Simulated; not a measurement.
# A series in volume scale on Mg

Periodic Kohn-Sham DFT of a crystal at fixed atoms, scaled to volume_scale times the given cell; pressure positive in compression, energy less spherical unpolarised free atoms, largest_vzz the field gradient of largest size among the nuclei. The results are calculated, by an electronic-structure code.

The cell before it is scaled or strained (space group Im-3m, No. 229):
```
Mg
1.0
     -1.4765     1.4765     1.4765
      1.4765    -1.4765     1.4765
      1.4765     1.4765    -1.4765
Mg
1
Direct
  0.00000 0.00000 0.00000
```

Settings of every row: method all-electron LAPW; functional PBE; relativity scalar; k mesh 16x16x16; filling fermi-dirac; smearing width 0.05 eV; basis error target 0.25 meV/atom; nucleus gaussian.

Atom start moment: 0 on all atoms.

Limits: all rows lie far from zero pressure; cell far from its zero-pressure volume.

| row | volume scale | V (Å³/atom) | energy less free atoms (eV/atom) | pressure (GPa) |
| --- | --- | --- | --- | --- |
| 1 | 0.94 | 12.103 | 0.0865 | 77.961 |
| 2 | 0.9405 | 12.109 | 0.0834 | 77.817 |
| 3 | 0.96 | 12.36 | -0.0343 | 72.407 |
| 4 | 0.97 | 12.489 | -0.0914 | 69.79 |
| 5 | 0.98 | 12.618 | -0.1465 | 67.274 |
| 6 | 1 | 12.875 | -0.2507 | 62.524 |
| 7 | 1.01 | 13.004 | -0.3001 | 60.281 |
| 8 | 1.02 | 13.133 | ? | ? |
| 9 | 1.03 | 13.262 | -0.3935 | 56.043 |
| 10 | 1.04 | 13.39 | -0.4377 | 54.04 |
| 11 | 1.06 | 13.648 | -0.5215 | 50.248 |

Question: what energy less free atoms should row 8 give?

Worked fit of energy less free atoms. Take u = (V_r/V)^(2/3) − 1 with V_r = 12.747 Å³ an atom, which is twice the finite (Eulerian) strain; such expansions in the strain, on which the Birch-Murnaghan equation of state is built, carry the rest volume and the bulk modulus. The shown rows have u = 0.03517, 0.03482, 0.02077, 0.01373, 0.0068, -0.00664, -0.01322, -0.02606, -0.03228, -0.04451. Least squares give energy less free atoms = −0.19978 + 7.7362 × u + 11.412 × u² eV/atom; a straight line predicts inner rows, each left out in turn, worse (root mean square 0.0068 against 0.00012 eV/atom). The rows lie off it by 0.0001, 0.0000, -0.0001, 0.0000, 0.0001, -0.0001, 0.0000, 0.0001, -0.0001, 0.0000. The withheld row has u = -0.01969, so the fit gives −0.19978 + 7.7362 × (-0.01969) + 11.412 × (-0.01969)² = -0.3477 eV/atom.

The calculation gave -0.3476 eV/atom. The fit lies 0.0001 eV/atom (0.016 % of the column's range) below it, one unit of the last digit.

The other values of row 8: pressure 58.122 GPa.

Run times: 10 timed runs behind this took 5.3 to 6.9 s of wall time each (median 5.8 s), on one thread of Arm Neoverse V1. Launch command: `dft run input.yaml --threads 1 --pin off --max-ram 3072MiB --backend cpu --events-out ev --progress --plain --runs-dir out`. The hosts were shared with other jobs. The program was a development build.
